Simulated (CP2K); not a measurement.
# KI under changes of volume

One of the cells (44.091 Å³/atom); the others are scaled copies at fixed shape and fractional positions:

```
I K
1.0
     4.99610    0.00000    0.00000
     2.49805    4.32675    0.00000
     2.49805    1.44225    4.07930
I K
1 1
Direct
  0.50000 0.50000 0.50000
  0.00000 0.00000 0.00000
```

| Property | Result |
| --- | --- |
| Program | CP2K 2026.2 |
| Functional | LDA |
| Potentials or basis | GTH_POTENTIALS I GTH-PADE-q7, K GTH-PADE-q9; DZVP-MOLOPT-PBE-GTH basis |
| Density cutoff | 6123 eV |
| k mesh | 7 × 7 × 7 |
| Occupations | fermi-dirac, width 0.05 eV |
| Spin | no spin polarisation |

```csv
volume (Å³/atom),energy over the lowest point (meV/atom),pressure (GPa),gap on the mesh (eV)
41.445,0.00,-0.7,3.74
42.327,4.62,-1.0,3.68
43.209,10.60,-1.2,3.63
44.091,17.75,-1.4,3.57
44.973,25.93,-1.6,3.53
45.854,?,?,?
46.736,44.87,-1.9,3.43
```

Task: What does the run at 45.854 Å³/atom give?

Result: Energy over the lowest point 35.01 meV/atom; pressure -1.7 GPa; gap on the mesh 3.48 eV.

Worked out: A Birch-Murnaghan fit of order 3 (a polynomial in V^(-2/3)) to the other rows has no minimum within the range. It gives 35.00 meV/atom at 45.854 Å³/atom, against the run's 35.01, and -dE/dV = -1.7 GPa, against -1.7. A straight line through the other rows of the gap, of slope -2.56 eV per unit of ln V (its deformation potential), gives 3.48 eV, against the run's 3.48.

Energies are extrapolated to zero smearing.

Caveats: spin-orbit coupling is left out, which moves the levels of the heavy elements; the basis of atomic orbitals isn't converged, which shifts pressures, moduli and gaps; an odd mesh through Γ misses points on the zone boundary, where band edges often lie (some runs).

Time and hardware: 7 timed runs behind this (LDA single point; inputs of 2 atoms) needed 12 to 18 s of wall time each (median 17 s), on 2 threads of Arm Neoverse V1. Launch command: `OMP_NUM_THREADS=2 cp2k.psmp -i ki_eos.inp -o ki_eos.out`. The hosts were shared with other jobs, which can slow a run.
